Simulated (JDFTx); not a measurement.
VO2, 3 atoms in the cell. The structure is monoclinic, space group C2/m (No. 12). Conventional cell: a = 5.024 Å, b = 3.067 Å, c = 5.048 Å, α = 90.00°, β = 107.92°, γ = 90.00°. V (site symmetry 2/m) has 6 O at 1.89 to 2.02 Å as nearest neighbours. O (site symmetry m) is surrounded by 3 V at 1.89 to 2.02 Å. The cell comes from a database or a generator and needn't be the stable form of this composition.

```yaml
Program: JDFTx 1.7.0 (patched build)
Task: single point
Functional: PBEsol
Potentials_or_basis: PseudoDojo-SR-PBEsol-0.4.1-standard
Cutoff: 1143 eV
Density_cutoff: 9143 eV
k_mesh: 6 × 6 × 4
Occupations: fermi-dirac, width 0.05 eV
Spin: collinear spin, ferromagnetic start
Starting_moments: "[2.0, 0.0, 0.0] μB"
Density_cutoff_over_wavefunction_cutoff: 8
Max_SCF_steps: 100
SCF_threshold_on_the_energy: 1e-09 Ha
Solver_of_the_electrons: scf
Further_solve_for_the_empty_bands: yes
```

Potentials or basis: PseudoDojo-SR-PBEsol-0.4.1-standard.

Launch:

```sh
$ jdftx -c 1 -i VO2.in -o VO2.out
```

Hardware: 1 thread of Arm Neoverse V2, on a shared host.

Task: How long does it take, and how much memory?

Result: Wall time 5.9 min on 1 thread of Arm Neoverse V2, with other jobs on the host, peak memory 0.36 GiB. Counts: scf iterations 15, bands 20, k points 47, plane waves 3247.
